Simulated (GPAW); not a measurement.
# FeP2 (Pnnm) in GPAW: reference runs

Reference runs on FeP2: the cell as given.

Everything below comes from runs of GPAW 26.7.0. Logs are shortened: lines on timing, memory, paths and dates and some standing lists are left out, and cuts for length are marked. The log counts tension as positive stress, the text compression.

### 1 Starting point

It takes space group Pnnm (No. 58, orthorhombic). The conventional cell has a = 4.918 Å, b = 5.627 Å, c = 2.715 Å, α = 90.00°, β = 90.00°, γ = 90.00°. Around Fe (site symmetry 2/m) lie 6 P at 2.24 Å. P (site symmetry m) has 1 P at 2.23 Å and 3 Fe at 2.24 Å as nearest neighbours.

The cell comes from a database or a generator and needn't be the stable form of this composition.

### 2 Single point, PBE, collinear spin, ferromagnetic start

run.py

```python
from ase import Atoms
from ase.dft.bandgap import bandgap
from ase.io import write
from ase.units import Bohr, GPa
from gpaw import GPAW, PW
from gpaw.elf import elf_from_dft_calculation

atoms = Atoms(['Fe', 'Fe', 'P', 'P', 'P', 'P'],
              cell=[[4.91822373, 0.0, 0.0],
                    [0.0, 5.62703023, 0.0],
                    [0.0, 0.0, 2.71536528]],
              scaled_positions=[[0.0, 0.0, 0.0],
                                [0.5, 0.5, 0.5],
                                [0.82900046, 0.63059965, 0.0],
                                [0.17099954, 0.36940035, 0.0],
                                [0.67099954, 0.13059965, 0.5],
                                [0.32900046, 0.86940035, 0.5]],
              pbc=True)
atoms.set_initial_magnetic_moments([3.0, 3.0, 0.0, 0.0, 0.0, 0.0])

calc = GPAW(mode=PW(600),
            xc='PBE',
            kpts={'size': (6, 5, 10), 'gamma': True},
            occupations={'name': 'fermi-dirac', 'width': 0.05},
            nbands=36,
            convergence={'density': 1e-05, 'energy': 1e-05},
            maxiter=150,
            txt='gpaw.txt')
atoms.calc = calc
energy = atoms.get_potential_energy()
forces = atoms.get_forces()
stress = atoms.get_stress()
calc.write('gs.gpw')
write('result.traj', atoms)
print(f'Energy: {energy:.6f} eV')
print('Forces (eV/A):')
print(forces.round(4))
print('Stress (GPa):', (stress / GPa).round(3))
print('Moments:', calc.get_magnetic_moments().round(3))
print('Fermi level:', round(calc.get_fermi_level(), 4), 'eV')
print(f'Gap: {bandgap(calc)[0]:.4f} eV, direct: {bandgap(calc, direct=True)[0]:.4f} eV')

# fields on the real-space grid
write('density.cube', atoms, data=calc.get_pseudo_density() * Bohr**3)
write('potential.cube', atoms, data=calc.get_electrostatic_potential())
write('spin.cube', atoms, data=(calc.get_pseudo_density(spin=0) - calc.get_pseudo_density(spin=1)) * Bohr**3)
write('elf.cube', atoms, data=elf_from_dft_calculation(calc).data)
```

Potentials or basis: GPAW PAW data sets (gpaw-data 1.2.1), pw.

On the command line:

```sh
OMP_NUM_THREADS=1 python run.py
```

gpaw.txt:

```text
__  _  _
 | _ |_)|_||  |
 |__||  | ||/\| - 26.7.0

Input parameters:
  mode=PW(ecut=600.0),
  convergence={'density': 1e-05, 'energy': 1e-05},
  kpts=MonkhorstPack(size=(6, 5, 10), gamma=True),
  maxiter=150,
  nbands=36,
  occupations=Occupations(name='fermi-dirac', width=0.05),
  xc=XC(name='PBE')

Diagonalizing LCAO Hamiltonian
Converting LCAO to pw mode
    .-----------.
   /|           |
  / |   P       |
 *  .---Fe------.
 | /     P   P /
 |/ P         /
 Fe----------*

Atoms  # Å, Bohr magnetons
|   | symbol |        x |        y |        z |    initial magnetic moments |
|---|--------|----------|----------|----------|-----------------------------|
| 0 |     Fe | 0.000000 | 0.000000 | 0.000000 | ( 0.0000,  0.0000,  3.0000) |
| 1 |     Fe | 2.459112 | 2.813515 | 1.357683 | ( 0.0000,  0.0000,  3.0000) |
| 2 |      P | 4.077210 | 3.548403 | 0.000000 | ( 0.0000,  0.0000,  0.0000) |
| 3 |      P | 0.841014 | 2.078627 | 0.000000 | ( 0.0000,  0.0000,  0.0000) |
| 4 |      P | 3.300126 | 0.734888 | 1.357683 | ( 0.0000,  0.0000,  0.0000) |
| 5 |      P | 1.618098 | 4.892142 | 1.357683 | ( 0.0000,  0.0000,  0.0000) |

Unit cell  # Å
| periodic |        x |        y |        z |  lengths |    angles |
|----------|----------|----------|----------|----------|-----------|
|      yes | 4.918224 | 0.000000 | 0.000000 | 4.918224 | 90.000000 |
|      yes | 0.000000 | 5.627030 | 0.000000 | 5.627030 | 90.000000 |
|      yes | 0.000000 | 0.000000 | 2.715365 | 2.715365 | 90.000000 |

Number of symmetries: 4
Symmetry operations  # r_c * U_cc + t_c -> r_c
|   | kind |            matrix            |
|---|------|------------------------------|
| 0 |  E   |  1, 0, 0,  0, 1, 0,  0, 0, 1 |
| 1 |  σ   |  1, 0, 0,  0, 1, 0,  0, 0,-1 |
| 2 |  C2  | -1, 0, 0,  0,-1, 0,  0, 0, 1 |
| 3 |  i   | -1, 0, 0,  0,-1, 0,  0, 0,-1 |

BZ-sampling:
  Number of BZ points: 300
  Number of IBZ points: 96

  Monkhorst-Pack size: [6, 5, 10]
  Monkhorst-Pack shift: [0.08333333333333333, 0.0, 0.05]

K-points  # in reciprocal-cell coordinates
|     |                                coordinates |     weight |
|-----|--------------------------------------------|------------|
|   0 | (  0.00000000,   0.00000000,   0.00000000) | 0.00333333 |
|   1 | (  0.00000000,   0.00000000,   0.10000000) | 0.00666667 |
|   2 | (  0.00000000,   0.00000000,   0.20000000) | 0.00666667 |
|   3 | (  0.00000000,   0.00000000,   0.30000000) | 0.00666667 |
|   4 | (  0.00000000,   0.00000000,   0.40000000) | 0.00666667 |
|   5 | (  0.00000000,   0.00000000,   0.50000000) | 0.00333333 |
|   6 | (  0.00000000,   0.20000000,   0.00000000) | 0.00666667 |
|   7 | (  0.00000000,   0.20000000,   0.10000000) | 0.01333333 |
|   8 | (  0.00000000,   0.20000000,   0.20000000) | 0.01333333 |
|   9 | (  0.00000000,   0.20000000,   0.30000000) | 0.01333333 |
| ... |                                            |            |
|  95 | (  0.50000000,   0.40000000,   0.50000000) | 0.00666667 |

Plane wave coefficients: 2540
Cutoff: 600.0 eV

Spin-components: 2 (collinear spins)
Bands:           36
Projectors:      32
Spin-degeneracy: 1
Datatype:        complex128

Parallelization:
  kpt:    1
  domain: 1
  band:   1

Density:
  Valence electrons: 36.0
  Components: 2
  Grid points: [28 32 16]
  Charge: 0.0  # |e|

Potential:
  Grid points: [28 32 16]

species:
  Fe:
    name:    Iron
    Z:       26.0
    valence: 8
    core:    18
    charge:  0.0  # [|e|]
    compensation charges:
      type: gauss
      rc: 0.33  # [Å]
      lmax: 2
    cutoffs:
      filter: 2.06  # [Å]
      core: 2.67  # [Å]
    projectors
    | kind |    occ | energy [eV] | rcut [Å] |
    |------|--------|-------------|----------|
    |   4s |  2.000 |      -5.291 |    1.164 |
    |   4p |  0.000 |      -1.326 |    1.058 |
    |   3d |  6.000 |      -7.505 |    1.058 |
    |    s |        |      21.920 |    1.164 |
    |    p |        |      25.885 |    1.058 |
    |    d |        |      19.706 |    1.058 |

    Using partial waves for Fe as LCAO basis

  P:
    name:    Phosphorus
    Z:       15.0
    valence: 5
    core:    10
    charge:  0.0  # [|e|]
    compensation charges:
      type: gauss
      rc: 0.30  # [Å]
      lmax: 2
    cutoffs:
      filter: 1.69  # [Å]
      core: 1.81  # [Å]
    projectors
    | kind |    occ | energy [eV] | rcut [Å] |
    |------|--------|-------------|----------|
    |   3s |  2.000 |     -13.968 |    0.953 |
    |   3p |  3.000 |      -5.506 |    0.953 |
    |    s |        |      13.244 |    0.953 |
    |    p |        |      21.705 |    0.953 |
    |    d |        |       0.000 |    0.953 |

    Using partial waves for P as LCAO basis

Reference energy: -106450.563835  # eV

eigensolver:
  PPCG
  Converge bands: occupied
  niter=2

density mixing:
  MSR1-Mixer
  Pratt-step length: 0.05
  Maximum mixing coefficient: 0.75
  Old densities: 10
  SVD Regularization: 0.005
  Good broyden scale: 1.0
  Trust region scale: 1.0
  Backstep threshold: 4.0
  History deletion threshold: 6.0
  Fourier metric: weight=20.0, sigma=0.015

occupation numbers:
  Fermi-Dirac:
    width: 0.0500  # eV

poisson solver:
  ecut: 4800.0  # eV

xc functional:
  name: PBE with 2 nearest neighbor stencil

convergence criteria:
- Maximum integral of absolute [dens]ity change: 1e-05 electrons / valence electron
- Maximum [total energy] change in last 3 cyles: 1e-05 eV / valence electron
- Maximum integral of absolute [eigenst]ate change: 4e-08 eV^2 / valence electron
maximum number of iterations: 150

SCF iterations
|iter     | |      energy | eigst |  dens |  magmom |
|---------|-|-------------|-------|-------|---------|
|iter:   1| |  -41.805028 | +0.69 |       |  +6.0077|
|iter:   2| |  -41.553323 | -1.16 | -0.62 |  +5.7947|
|iter:   3| |  -41.775651 | -2.14 | -0.69 |  +4.3710|
|iter:   4| |  -42.571647 | -1.52 | -0.85 |  +2.2979|
|iter:   5| |  -42.859548 | -1.64 | -1.04 |  +1.6096|
|iter:   6| |  -42.990449 | -1.77 | -1.07 |  +1.0992|
|iter:   7| |  -42.587559 | -1.94 | -1.09 |  +0.2296|
|iter:   8| |  -42.658923 | -2.51 | -1.33 |  -0.5009|
|iter:   9| |  -42.684151 | -3.25 | -1.54 |  +0.0547|
|iter:  10| |  -42.694219 | -3.46 | -2.00 |  -0.0741|
|iter:  11| |  -42.693994 | -4.43 | -2.39 |  -0.0580|
|iter:  12| |  -42.693956c| -4.82 | -2.63 |  +0.0242|
|iter:  13| |  -42.694107c| -5.26 | -2.90 |  -0.0044|
|iter:  14| |  -42.694115c| -6.52 | -3.57 |  -0.0004|
|iter:  15| |  -42.694117c| -7.44c| -4.08 |  +0.0009|
|iter:  16| |  -42.694117c| -7.61c| -4.28 |  +0.0001|
|iter:  17| |  -42.694117c| -7.87c| -4.80 |  -0.0001|
|iter:  18| |  -42.694117c| -8.01c| -5.02c|  +0.0000|

Converged in 18 steps
Energy contributions relative to reference atoms: (reference = -106450.563835)

Energy contributions:
  Kinetic:          34.953222
  Coulomb:         -28.498706
  Zero:              0.150048
  External:          0.000000
  Xc:              -49.298349
  Entropy:          -0.000664
  Spinorbit:         0.000000
  ----------------------------
  Free energy:     -42.694449
  Extrapolated:    -42.694117

dipole moment: (-12.076572, -13.817029, -21.342682)  # |e|*Ang

Total magnetic moment: (0.000000, 0.000000, 0.000015)

Local magnetic moments
|        x |        y |         z |
|----------|----------|-----------|
| 0.000000 | 0.000000 | -0.000024 |  # Fe   0
| 0.000000 | 0.000000 |  0.000004 |  # Fe   1
| 0.000000 | 0.000000 |  0.000003 |  # P    2
| 0.000000 | 0.000000 |  0.000003 |  # P    3
| 0.000000 | 0.000000 |  0.000005 |  # P    4
| 0.000000 | 0.000000 |  0.000005 |  # P    5

Fermi level: 10.202
Eigenvalues  # (at kpt = [0.000, 0.000, 0.000])
| band index |      eig [eV] | occ [0-1] |      eig [eV] | occ [0-1] |
|------------|---------------|-----------|---------------|-----------|
|          0 |        -4.866 |     1.000 |        -4.866 |     1.000 |
|        ... |               |           |               |           |
|         10 |         7.994 |     1.000 |         7.994 |     1.000 |
|         11 |         8.435 |     1.000 |         8.435 |     1.000 |
|         12 |         8.617 |     1.000 |         8.617 |     1.000 |
|         13 |         8.686 |     1.000 |         8.686 |     1.000 |
|         14 |         9.301 |     1.000 |         9.301 |     1.000 |
|         15 |         9.610 |     1.000 |         9.610 |     1.000 |
[... 8 lines left out ...]
|         24 |        15.869 |     0.000 |        15.869 |     0.000 |
|         25 |        17.030 |     0.000 |        17.030 |     0.000 |
|        ... |               |           |               |           |
|         35 |        24.984 |     0.000 |        24.988 |     0.000 |

Gap: 0.415 eV
Transition (v -> c):
  (s=0, k=14, n=17, [0.00, 0.40, 0.20]) -> (s=1, k=3, n=18, [0.00, 0.00, 0.30])
Direct/indirect transitions are different
Direct gap: 0.696 eV
Transition at: (s=0->1, k=9, n=17, [0.00, 0.20, 0.30])

Forces  # eV/Ang
|        x |        y |       z |
|----------|----------|---------|
|  0.00000 |  0.00000 | 0.00000 |  # Fe   0
|  0.00000 |  0.00000 | 0.00000 |  # Fe   1
|  0.12479 |  0.22980 | 0.00000 |  # P    2
| -0.12479 | -0.22980 | 0.00000 |  # P    3
| -0.12466 |  0.22982 | 0.00000 |  # P    4
|  0.12466 | -0.22982 | 0.00000 |  # P    5

Stress tensor  # eV/Ang^3
|         x |         y |         z |
|-----------|-----------|-----------|
| -0.042942 |  0.000000 |  0.000000 |
|  0.000000 | -0.023516 |  0.000000 |
|  0.000000 |  0.000000 | -0.024092 |

# Writing to gs.gpw (mode='')
```

It took 8.4 min on 1 thread of Arm Neoverse V2, shared host; peak memory 0.51 GiB.

Results:

* Free energy: -42.6944 eV
* Pressure: 4.8 GPa
* Largest force: 0.262 eV/Å
* Band gap on the k mesh: 0.42 eV, indirect (least direct gap 0.70 eV)
* Net moment: 0.00 μB per cell

Forces in eV/Å, atoms in the order of the input:
```
Fe   0.000  0.000  0.000
Fe   0.000  0.000  0.000
P    0.125  0.230  0.000
P   -0.125 -0.230  0.000
P   -0.125  0.230  0.000
P    0.125 -0.230  0.000
```

Caveat: the starting moments collapsed, and a magnetic state may lie lower; an odd mesh through Γ misses points on the zone boundary, where band edges often lie.
